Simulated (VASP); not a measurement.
The system is CeO2.

```
Ce O
1.0
     0.00000    2.70365    2.70365
     2.70365    0.00000    2.70365
     2.70365    2.70365    0.00000
Ce O
1 2
Direct
  0.00000 0.00000 0.00000
  0.75000 0.75000 0.75000
  0.25000 0.25000 0.25000
```

Base run:

```yaml
Program: VASP 6.6.1
Functional: PBE
Potentials_or_basis: VASP PAW PBE potentials, release 64 (Ce, O)
Cutoff: 520 eV
k_mesh: 9 × 9 × 9
Occupations: fermi-dirac, width 0.05 eV
Spin: collinear spin, ferromagnetic start
Starting_moments: "[1.0, 0.0, 0.0] μB"
```

Its results: band gap on the k mesh 2.02 eV, indirect (least direct gap 2.08 eV); pressure 5.8 GPa; net moment 0.00 μB per cell.

Question: After a change of settings the same cell gave: band gap on the k mesh 2.02 eV, indirect (least direct gap 2.08 eV); pressure -1.0 GPa; net moment 0.00 μB per cell. Which change was it?
A. functional from PBE to PBEsol
B. cutoff from 520 eV to 500 eV; occupations from fermi-dirac, width 0.05 eV to gaussian, width 0.1 eV; further incar settings from ALGO = Normal; EDIFF = 1e-07; NBANDS = 23 to ALGO = Fast; EDIFF = 1e-06; NBANDS = 23
C. k mesh from 9 × 9 × 9 to 10 × 10 × 10; occupations from fermi-dirac, width 0.05 eV to gaussian, width 0.02 eV

Answer: A.

PBEsol binds more tightly than PBE, so the same cell stands under less pressure.

Caveats: the magnetic or orbital state may not be the lowest; spin-orbit coupling is left out, which moves the levels of the heavy elements; an odd mesh through Γ misses points on the zone boundary, where band edges often lie; without U or exact exchange the f levels are misplaced, which can shift volumes; the PAW data sets were made with another functional, which shifts forces and pressure a little (some runs).

Not every run made on this cell is shown here.

Wall-clock times with 3 atoms in the input: PBEsol single point, 51 s; PBE single point (2 runs), 61 s to 3.2 min each; PBE band structure, 3.1 min. They ran on one MPI rank of various AMD EPYC and Intel Xeon processors. Launch command: `mpirun -np 1 vasp_std > vasp.out`. This isn't a like-for-like benchmark. The hosts were shared with other jobs.
